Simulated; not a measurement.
# InGaP2 (R3m): further runs

Runs on InGaP2. Level: PBEsol. Tasks: relaxation of cell and atoms.

Everything below comes from runs of the program. Logs are shortened: lines on timing, memory, paths and dates and some standing lists are left out, and cuts for length are marked.

## 1. The crystal as given

The structure is trigonal, space group R3m (No. 160). The conventional cell has a = 4.055 Å, b = 4.055 Å, c = 19.903 Å, α = 90.00°, β = 90.00°, γ = 120.00°. In (site symmetry 3m) has 4 P at 2.52 to 2.58 Å as nearest neighbours. Ga (site symmetry 3m) has 4 P at 2.38 to 2.45 Å as nearest neighbours. Around P (site symmetry 3m) lie 3 Ga at 2.45 Å and 1 In at 2.58 Å. P (site symmetry 3m) is surrounded by 1 Ga at 2.38 Å and 3 In at 2.52 Å.

The cell comes from a database or a generator and needn't be the stable form of this composition.

## 2. Relaxation of cell and atoms, PBEsol, target pressure 20 GPa, at which the enthalpy is minimised

Input file input.yaml:

```yaml
crystal:
  lattice:
    - [2.0273717651, 1.1705036343, 6.6343427726]
    - [-2.0273717651, 1.1705036343, 6.6343427726]
    - [0.0, -2.3410072687, 6.6343427726]
  atoms:
    - { symbol: In, position: [0.499753, 0.499753, 0.499753] }
    - { symbol: Ga, position: [0.999781, 0.999781, 0.999781] }
    - { symbol: P, position: [0.370042, 0.370042, 0.370042] }
    - { symbol: P, position: [0.880425, 0.880425, 0.880425] }
hamiltonian:
  xc: pbesol
  pseudopotentials: { kind: paw }
kpoints:
  mp_grid: { grid: [8, 8, 8] }
scf:
  occupations: { method: fermi_dirac, width: 0.05 }
output:
  forces: true
  stress: true
  eigenvalues: true
relax:
  f_tol: 0.01
  max_steps: 40
  cell: { stress_tol: 0.05, p_target: 20.0 }
```

Potentials or basis: built-in PAW.

Launch:

```sh
$ dft run input.yaml --threads 2 --pin off --max-ram 5632MiB --backend cpu --events-out ev --progress --plain --runs-dir out
```

Output:

```text
Warning: RAYON_NUM_THREADS=2 ignored (pool sized by the plan → 2); use --threads N
basis.fft_grid_basis auto: the FFT boxes are laid along the combinations [[1, 0, -1], [0, 1, -1], [0, 0, 1]] of the cell's own vectors, 4.055, 4.055 and 7.035 Å long. The dense box has 30×30×48 points. Along the cell's own vectors, as sized, it would have 48×48×48, 2.56 times as many. Of the 6 symmetry operations that the crystal satisfies within crystal.symmetry.tolerance (time reversal apart; of a slab, those that keep its plane) the dense box along the cell's own vectors carries 6, and the one as laid loses 4 of those. basis.fft_grid_basis: typed keeps the cell's own vectors: state it where this run's energies or levels are differenced outside the engine with another run's, or held beside a run that keeps those vectors.
Engine: dft, x86_64-unknown-linux-gnu
Pseudopotentials: kind: paw
Pseudopotential: In, paw, valence charge 13, recommended cutoff 420 eV (normal), In.paw
Pseudopotential: Ga, paw, valence charge 13, recommended cutoff 420 eV (normal), Ga.paw
Pseudopotential: P, paw, valence charge 5, recommended cutoff 420 eV (normal), P.paw
Functional definition: PBEsol
  exchange = pbesol_x
  correlation = pbesol_c
Crystal: 4 atoms, lattice volume = 94.462 Å³
Basis set: ecut = 420 eV, 1853 PW (Γ), FFT grids on a1−a3, a2−a3, a3, exchange–correlation on 60×60×96 points (8 copies of the dense FFT grid, shifted against one another)
Bands: 22, of which v1, the nominal top of the filled ones, is band 18 counted from 1 (17 counted from 0)
Symmetry: 6 space group operations
Space group: R3m (ITA 160), of the structure as read, at distance tolerance 4.6e-5 Å
k-points: 65 of 512 (time reversal used)
Non-local potential: In, projectors of the file, l = 0: 2, l = 1: 2, l = 2: 2, l = 3: 2
Non-local potential: Ga, projectors of the file, l = 0: 2, l = 1: 2, l = 2: 3, l = 3: 1
Non-local potential: P, projectors of the file, l = 0: 2, l = 1: 2, l = 2: 2
PAW form: soft (Blöchl's): semilocal exchange-correlation on the pseudo side does not see the compensation charge
PAW frozen core: In, regenerated for the run's functional, and the local potential with it (the file was generated under x = pbe(κ = 0.804, μ = 0.2195149727645171), c = pbe(β = 0.06672455060314922))
PAW frozen core: Ga, regenerated for the run's functional, and the local potential with it (the file was generated under x = pbe(κ = 0.804, μ = 0.2195149727645171), c = pbe(β = 0.06672455060314922))
PAW frozen core: P, regenerated for the run's functional, and the local potential with it (the file was generated under x = pbe(κ = 0.804, μ = 0.2195149727645171), c = pbe(β = 0.06672455060314922))
PAW one-centre angular grid: In, 590 points (default); XC on 64 Gauss nodes
PAW one-centre angular grid: Ga, 590 points (default); XC on 64 Gauss nodes
PAW one-centre angular grid: P, 110 points (default); XC on 64 Gauss nodes
Initial density: superposition of atomic densities (neutral atoms: chi_scale 0, normalization atom), corrected by the library's trained network
Initial wavefunctions: pseudopotential atomic-orbital guess
Functional: x = pbesol(κ = 0.804, μ = 0.12345679012345678), c = pbesol(β = 0.046)
SCF iter   1: F=—  HF=-10749.762608 eV  |F-HF|=—  |Δ(HF+E_count)|=         —  Δρ=4.94e-3  dr2=4.08e-2  ethr=1.77e-3  ⟨swp⟩=6.6  Hψ=7502  notcnv=0
preconditioner: auto → Resta (q_TF=auto, 2.323 Å⁻¹)  ε∞=3.9  [insulator: Δε(μ)=0.480 eV  Ē_g=13.347 eV  σ=0.050 eV  W_gap=0.98  n_scr=22 (ndim 8)  ℏωp=22.9 eV  f_vac=0.020  D(μ)=0.00/eV (n_scr^D=0)  ε∞_Penn≈3.9]
SCF iter   2: F=—  HF=-10749.748160 eV  |F-HF|=—  |Δ(HF+E_count)|=   1.44e-2  Δρ=2.25e-3  dr2=7.39e-3  ethr=1.13e-4  ⟨swp⟩=2.0  Hψ=2425  notcnv=0
SCF iter   3: F=—  HF=-10749.746610 eV  |F-HF|=—  |Δ(HF+E_count)|=   1.55e-3  Δρ=7.19e-4  dr2=5.57e-4  ethr=2.05e-5  ⟨swp⟩=2.0  Hψ=2592  notcnv=0
SCF iter   4: F=—  HF=-10749.746547 eV  |F-HF|=—  |Δ(HF+E_count)|=   6.28e-5  Δρ=3.29e-4  dr2=1.69e-4  ethr=1.55e-6  ⟨swp⟩=2.0  Hψ=2601  notcnv=0
SCF iter   5: F=—  HF=-10749.746600 eV  |F-HF|=—  |Δ(HF+E_count)|=   5.30e-5  Δρ=1.29e-4  dr2=2.18e-5  ethr=4.69e-7  ⟨swp⟩=2.0  Hψ=2612  notcnv=0
SCF iter   6: F=—  HF=-10749.746612 eV  |F-HF|=—  |Δ(HF+E_count)|=   1.15e-5  Δρ=4.28e-5  dr2=2.16e-6  ethr=6.05e-8  ⟨swp⟩=2.0  Hψ=2660  notcnv=0
SCF iter   7: F=—  HF=-10749.746614 eV  |F-HF|=—  |Δ(HF+E_count)|=   2.59e-6  Δρ=1.04e-5  dr2=1.41e-7  ethr=5.99e-9  ⟨swp⟩=2.0  Hψ=2651  notcnv=0
SCF iter   8: F=-10749.746614 eV  HF=-10749.746614 eV  |F-HF|=2.55e-9  |Δ(HF+E_count)|=   1.30e-7  Δρ=3.00e-6  dr2=1.23e-8  ethr=2.78e-10  ⟨swp⟩=6.9  Hψ=6484  notcnv=0
SCF 1 converged in 8 iterations: F = -10749.746614 eV  dr2 = 1.23e-8
relax step   1: F+E_penalty+E_count = -10749.74661442 eV  Δ(F+E_penalty+E_count) = +0.000e0 eV  max|allowed force component| = 5.604e-2 eV/Å  Δτ_max = 0.0000 Å  P = -2.608 GPa  Ω = 94.462 Å³  (8 SCF iters, dr2 threshold 1.00e-7 eV, accepted)
Crystal: 4 atoms, lattice volume = 81.296 Å³
Basis set: ecut = 420 eV, 1617 PW (Γ), FFT grids on a1−a3, a2−a3, a3, exchange–correlation on 60×60×96 points (8 copies of the dense FFT grid, shifted against one another)
Initial density: handed on by an earlier stage of this run
Initial wavefunctions: those handed on with the density
iter 1 solved again at ethr=1.99e-4 eV; its pass at ethr=3.10e-3 eV (dr2=7.15e-2 eV) is discarded
SCF iter   1: F=—  HF=-10749.501997 eV  |F-HF|=—  |Δ(HF+E_count)|=         —  Δρ=7.58e-3  dr2=7.25e-2  ethr=1.99e-4  ⟨swp⟩=1.7  Hψ=9586  notcnv=0
[... 55 lines left out ...]
iter 1 solved again at ethr=9.81e-8 eV; its pass at ethr=3.10e-3 eV (dr2=3.53e-5 eV) is discarded
SCF iter   1: F=—  HF=-10748.976021 eV  |F-HF|=—  |Δ(HF+E_count)|=         —  Δρ=2.47e-4  dr2=9.44e-6  ethr=9.81e-8  ⟨swp⟩=4.4  Hψ=12243  notcnv=0
preconditioner: auto → Resta (q_TF=auto, 2.410 Å⁻¹)  ε∞=4.3  [insulator: Δε(μ)=0.845 eV  Ē_g=14.187 eV  σ=0.050 eV  W_gap=1.00  n_scr=22 (ndim 8)  ℏωp=25.6 eV  f_vac=0.000  D(μ)=0.00/eV (n_scr^D=0)  ε∞_Penn≈4.3]
SCF iter   2: F=—  HF=-10748.976022 eV  |F-HF|=—  |Δ(HF+E_count)|=   8.24e-7  Δρ=1.67e-4  dr2=6.99e-6  ethr=2.62e-8  ⟨swp⟩=2.0  Hψ=2440  notcnv=0
SCF iter   3: F=—  HF=-10748.976022 eV  |F-HF|=—  |Δ(HF+E_count)|=   1.15e-7  Δρ=3.15e-5  dr2=2.07e-7  ethr=1.94e-8  ⟨swp⟩=2.0  Hψ=2518  notcnv=0
SCF iter   4: F=—  HF=-10748.976020 eV  |F-HF|=—  |Δ(HF+E_count)|=   2.05e-6  Δρ=6.26e-6  dr2=1.92e-8  ethr=5.74e-10  ⟨swp⟩=2.2  Hψ=2670  notcnv=0
SCF iter   5: F=—  HF=-10748.976020 eV  |F-HF|=—  |Δ(HF+E_count)|=   1.25e-8  Δρ=2.22e-6  dr2=1.11e-9  ethr=5.33e-11  ⟨swp⟩=2.0  Hψ=2654  notcnv=0
SCF iter   6: F=—  HF=-10748.976020 eV  |F-HF|=—  |Δ(HF+E_count)|=   5.51e-9  Δρ=5.65e-7  dr2=1.66e-10  ethr=3.08e-12  ⟨swp⟩=2.0  Hψ=2610  notcnv=0
SCF iter   7: F=-10748.976020 eV  HF=-10748.976020 eV  |F-HF|=0.00e0  |Δ(HF+E_count)|=  5.46e-12  Δρ=1.25e-7  dr2=6.64e-12  ethr=1.00e-12  ⟨swp⟩=6.8  Hψ=6866  notcnv=0
SCF 7 converged in 7 iterations: F = -10748.976020 eV  dr2 = 6.64e-12
relax step   7: F+E_penalty+E_count = -10748.97601986 eV  Δ(F+E_penalty+E_count) = +3.466e-3 eV  max|allowed force component| = 5.209e-4 eV/Å  Δτ_max = 0.0000 Å  P = +19.979 GPa  Ω = 75.738 Å³  stress off target by 2.40e-2 GPa  SCF on the basis re-selected at this cell (its energy is not comparable with the rows above)  (7 SCF iters)
basis re-selected at this cell: Δ(F+E_penalty+E_count) = +3.466e-3 eV, ΔP = -0.021 GPa vs the last step (what re-selecting the basis moved, of the pressure what is left beyond the Pulay correction that the steps carried, after the strain that the cell walked since its last selection, with what the two solves' SCF thresholds leave and, on support functions, any second-order correction that the steps lacked; it is no measure of the basis error at this ecutwfc). The dense FFT grid was sized anew with the basis: this SCF ran on 27×27×45 points, the steps before it on 30×30×48, so part of this shift can come from that change (see relax.cell in the input reference). This SCF's stress stands 2.40e-2 GPa from its target on what of the cell is left free (relax.cell.stress_tol is 5.00e-2 GPa) and its largest allowed force component is 5.21e-4 eV/Å (relax.f_tol is 1.00e-2 eV/Å): within both
SCF converged after 7 iterations
Free energy (F): -10748.976020 eV
Harris-Foulkes:  -10748.976020 eV  (|F-HF|=0.00e0)
Internal energy: -10748.976017 eV  (E = F + TS)
E sigma→0 (E₀):  -10748.976018 eV
Entropy (-TS):   -0.000003 eV (-0.001 meV/atom)
Fermi energy:    10.148393 eV
--- Per-component energies (eV) ---
  E_band       = -42.495830
  E_kinetic    = 512.663020
  E_local      = -3380.753002  (includes V_loc(G=0)·N_el)
  E_nonlocal   = 864.141035
  E_hartree    = 1488.586489
  E_xc         = -410.061101
  E_vxc        = -287.276298  (∫ρ·V_xc dr)
  E_paw        = -7141.676276  (= ΣΔE_a)
  E_vpaw       = -728.443520  (= ΣTr[D̂ρ^β])
  E_aug_tail   = -0.000098  (compensation charges beyond the density's cutoff)
  E_ewald      = -2683.067157
  E_core_change = 1.191072  (= ΣΔE_core)
  E_smearing   = -0.000003  (= −TS)
  E_closure    = 0.000000  (closes the sum)
  Σ components = -10748.976020   (vs F -10748.976020, Δ=0.00e0)
--- Forces (eV/Å), atoms counted from 1 ---
  atom   1  In     0.00000000    -0.00000000     0.00052106
  atom   2  Ga     0.00000000     0.00000000    -0.00013155
  atom   3  P      0.00000000     0.00000000    -0.00050736
  atom   4  P      0.00000000    -0.00000000     0.00011830
  max |Σ_I F_I| component: 4.46e-7 eV/Å
--- Stress (GPa, compression-positive) ---
       19.976035       0.000000      -0.000000
        0.000000      19.976035      -0.000000
       -0.000000      -0.000000      19.983498
  P = ⅓ Tr σ = 19.9785 GPa (199.785 kbar)
--- Band table (eV; the first three rows and the last of 65) ---
  k-point 0: bands = ["-5.7301", "-5.6091", "-5.6091", "-5.4840", "-5.4840", "-5.2384", "-5.0737", "-5.0737", "-4.8334", "-4.8334", "-3.9885", "-1.4033", "2.0470", "7.9844", "7.9844", "9.3265", "9.7316", "9.7316", "11.1533", "11.9798", "13.1908", "13.1908"]
  k-point 1: bands = ["-5.7282", "-5.6208", "-5.6004", "-5.4889", "-5.4829", "-5.2305", "-5.1017", "-5.0553", "-4.8477", "-4.8302", "-3.7550", "-1.2540", "2.2217", "6.7385", "7.7124", "8.3953", "9.0907", "9.2761", "11.9724", "12.5816", "13.0715", "13.7513"]
  k-point 2: bands = ["-5.7312", "-5.6403", "-5.5802", "-5.4994", "-5.4792", "-5.2640", "-5.0971", "-5.0174", "-4.8774", "-4.8149", "-3.1137", "-0.8554", "2.6072", "5.0182", "6.3754", "7.1850", "8.1986", "8.4664", "11.7798", "12.7884", "13.3173", "14.8793"]
  k-point 64: bands = ["-5.7232", "-5.6068", "-5.6068", "-5.4814", "-5.4814", "-5.2704", "-5.0783", "-5.0783", "-4.8347", "-4.8347", "-3.2941", "-2.7757", "5.1125", "5.3315", "8.2010", "8.2010", "9.2540", "9.2540", "11.2567", "12.6766", "13.7003", "13.7003"]
--- Relaxed structure (6 steps of the walk, 6 accepted, 1 SCFs on fresh bases) ---
  F+E_penalty+E_count = -10748.97601986 eV   max|allowed force component| = 5.209e-4 eV/Å   (the final SCF, on the basis selected at the relaxed cell)
  cell:  # Å, volume = 75.7378 Å³
    - [1.8755168429296558, 1.0828301541194991, 6.215556129593462]
    - [-1.8755168429296558, 1.0828301541194991, 6.215556129593462]
    - [-7.154278719813571e-33, -2.1656603082858417, 6.215556129585301]
  atoms:
    - { symbol: In, position: [0.4975376638879784, 0.4975376638879784, 0.4975376638879784] }
    - { symbol: Ga, position: [1.001030474798429, 1.001030474798429, 1.0010304747984295] }
    - { symbol: P, position: [0.36937687380378864, 0.36937687380378864, 0.3693768738037887] }
    - { symbol: P, position: [0.8820559875098046, 0.8820559875098046, 0.8820559875098047] }
```

Run time: 48 s. Hardware: 2 threads of Intel Xeon Platinum 8259CL at 2.50GHz (Skylake/Cascade Lake), shared host; peak memory 0.52 GiB.

What came out:

```yaml
Free_energy: -10748.9760 eV
Relaxed_volume: 18.93 Å³/atom
Relaxed_cell: a = 6.582 Å, b = 6.582 Å, c = 6.582 Å, α = 33.11°, β = 33.11°, γ = 33.11°
Space_group_after_relaxing_to_0.05_Å: R3m (No. 160)
Energy_change_on_relaxing_the_enthalpy_is_what_falls: +192.6 meV/atom
Ionic_steps: 7
Pressure_after_relaxing: 20.0 GPa
Band_gap_on_the_k_mesh: 0.85 eV, indirect (least direct gap 1.42 eV)
```

Step by step:
| step | energy change (eV) | largest force (eV/Å) | volume (Å³) |
| --- | --- | --- | --- |
| 1 | 0.0000 | 0.0560 | 94.46 |
| 2 | 0.2661 | 0.5141 | 81.30 |
| 3 | 1.0209 | 0.1292 | 73.89 |
| 4 | 0.7446 | 0.0236 | 75.92 |
| 5 | 0.7660 | 0.0106 | 75.75 |
| 6 | 0.7671 | 0.0006 | 75.74 |
| 7 | 0.7706 | 0.0005 | 75.74 |

Final structure:
```
CELL_PARAMETERS angstrom
1.87552 1.08283 6.21556
-1.87552 1.08283 6.21556
0.00000 -2.16566 6.21556
ATOMIC_POSITIONS crystal
In 0.49754 0.49754 0.49754
Ga 0.00103 0.00103 0.00103
P 0.36938 0.36938 0.36938
P 0.88206 0.88206 0.88206
```

Caveat: the volume moved by over 15 %; the plane-wave basis is chosen anew once the cell has moved, so the energies of steps on either side of that aren't comparable; spin-orbit coupling is left out, which moves the levels of the heavy elements; the PAW data sets come from PBE, with cores solved anew for the run's functional, which leaves a small shift of forces and pressure. A hybrid or GW would open this gap; PBEsol tends to underestimate it.

## 3. Relaxation of cell and atoms, PBEsol, target pressure 30 GPa, at which the enthalpy is minimised

Changes to input.yaml since step 2:

```diff
@@ -24,2 +24,2 @@
   max_steps: 40
-  cell: { stress_tol: 0.05, p_target: 20.0 }
+  cell: { stress_tol: 0.05, p_target: 30.0 }
```

Potentials or basis: built-in PAW.

Launch:

```sh
$ dft run input.yaml --threads 2 --pin off --max-ram 5632MiB --backend cpu --events-out ev --progress --plain --runs-dir out
```

Wall time 55 s (2 threads of Intel Xeon Platinum 8259CL at 2.50GHz (Skylake/Cascade Lake), shared host); peak memory 0.5 GiB.

It converged, with:

* Free energy: -10748.3088 eV
* Relaxed volume: 17.85 Å³/atom
* Relaxed cell: a = 6.474 Å, b = 6.474 Å, c = 6.474 Å, α = 32.95°, β = 32.95°, γ = 32.95°
* Space group after relaxing (to 0.05 Å): R3m (No. 160)
* Energy change on relaxing (the enthalpy is what falls): +359.4 meV/atom
* Ionic steps: 8
* Pressure after relaxing: 30.0 GPa
* Band gap on the k mesh: 0.63 eV, indirect (least direct gap 1.64 eV)

Forces on the atoms (eV/Å):
```
In   0.000  0.000  0.002
Ga   0.000  0.000  0.000
P    0.000  0.000 -0.002
P    0.000  0.000  0.000
```

Step by step:
```
step  energy change (eV)  largest force (eV/Å)  volume (Å³)
   1              0.0000                0.0560        94.46
   2              0.2671                0.4536        81.23
   3              1.7728                0.2002        69.76
   4              1.3799                0.0535        71.71
   5              1.4285                0.0270        71.45
   6              1.4301                0.0133        71.44
   7              1.4338                0.0023        71.42
   8              1.4378                0.0023        71.42
```

Final structure:
```yaml
crystal:
  lattice:
    - [1.83589, 1.05995, 6.11689]
    - [-1.83589, 1.05995, 6.11689]
    - [0.00000, -2.11990, 6.11689]
  atoms:
    - { symbol: In, position: [0.49683, 0.49683, 0.49683] }
    - { symbol: Ga, position: [0.00133, 0.00133, 0.00133] }
    - { symbol: P, position: [0.36917, 0.36917, 0.36917] }
    - { symbol: P, position: [0.88267, 0.88267, 0.88267] }
```

Levels at points of the mesh, in eV from the valence-band top:
| k point | band 15 | band 16 | band 17 | band 18 | band 19 | band 20 | band 21 | band 22 |
| --- | --- | --- | --- | --- | --- | --- | --- | --- |
| (0.00, 0.00, 0.00) | -1.93 | -0.50 | 0.00 | 0.00 | 1.64 | 2.38 | 3.34 | 3.34 |
| (0.00, 0.00, -0.50) | -4.49 | -4.31 | -3.42 | -2.28 | 1.28 | 2.65 | 4.47 | 4.55 |
| (0.00, -0.50, -0.50) | -3.85 | -3.83 | -1.87 | -1.49 | 0.63 | 1.13 | 1.89 | 4.20 |
| (-0.50, -0.50, -0.50) | -1.71 | -1.71 | -0.51 | -0.51 | 1.64 | 3.10 | 3.85 | 3.85 |

Caveat: the volume moved by over 15 %; the plane-wave basis is chosen anew once the cell has moved, so the energies of steps on either side of that aren't comparable; spin-orbit coupling is left out, which moves the levels of the heavy elements; the PAW data sets come from PBE, with cores solved anew for the run's functional, which leaves a small shift of forces and pressure.
